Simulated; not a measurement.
Pressure against volume: CeMg

```cif
data_structure
_symmetry_space_group_name_H-M 'P 1'
_symmetry_Int_Tables_number 1
_cell_length_a 3.8387
_cell_length_b 3.8387
_cell_length_c 3.8387
_cell_angle_alpha 90.000
_cell_angle_beta 90.000
_cell_angle_gamma 90.000
_cell_volume 56.57
loop_
_atom_site_label
_atom_site_type_symbol
_atom_site_fract_x
_atom_site_fract_y
_atom_site_fract_z
_atom_site_occupancy
Ce1 Ce 0.50000 0.50000 0.50000 1
Mg1 Mg 0.00000 0.00000 0.00000 1
```

The runs use the primitive cell with vectors (3.839, 0.000, 0.000), (0.000, 3.839, 0.000), (0.000, 0.000, 3.839) Å, to which the k mesh refers.

The cell is the one relaxed in the Materials Project (mp-1062), not relaxed further here; entries there can be hypothetical.

Semilocal functionals without a Hubbard term describe localised f shells poorly; where the shell is localised, the real material differs.

No spin–orbit coupling, which matters for the heavy atoms here.

All numbers are computed: DFT, r2SCAN, all-electron LAPW, scalar-relativistic; DFT, r2SCAN, PAW with the program's default frozen-core files, scalar-relativistic.

For LAPW: a Γ-centred 10×10×10 k mesh, Fermi–Dirac smearing of 0.03 eV, basis error target 0.25 meV/atom, no spin polarisation. PAW takes a cutoff of 500 eV at this cell (files made with PBE, cores remade for this functional). The runs share mesh, smearing and spin set-up. Plane-wave (PAW) pressures include the program's estimate of the Pulay term.

The cell above is scaled evenly, with fractional coordinates and shape held.

(1) Estimate the equilibrium volume and bulk modulus that full-potential LAPW gives for this fixed shape.

Results:

(1) V0 = 27.78 Å³/atom, B0 = 39 GPa, B0′ = 3.5, from a third-order Birch–Murnaghan fit to these pressures:
```csv
V/V(cell),V (Å³/atom),"P, LAPW (GPa)","P, PAW (GPa)"
0.9500,26.869,1.36,1.36
0.9750,27.576,0.29,0.29
1.0000,28.283,-0.67,-0.67
1.0250,28.990,-1.53,-1.53
1.0500,29.697,-2.29,-2.29
```

Timing: 10 timed runs behind this (inputs of 2 atoms) needed 20 to 32 s of wall time each (median 23 s), on one thread (processor not recorded). The program was a development build.
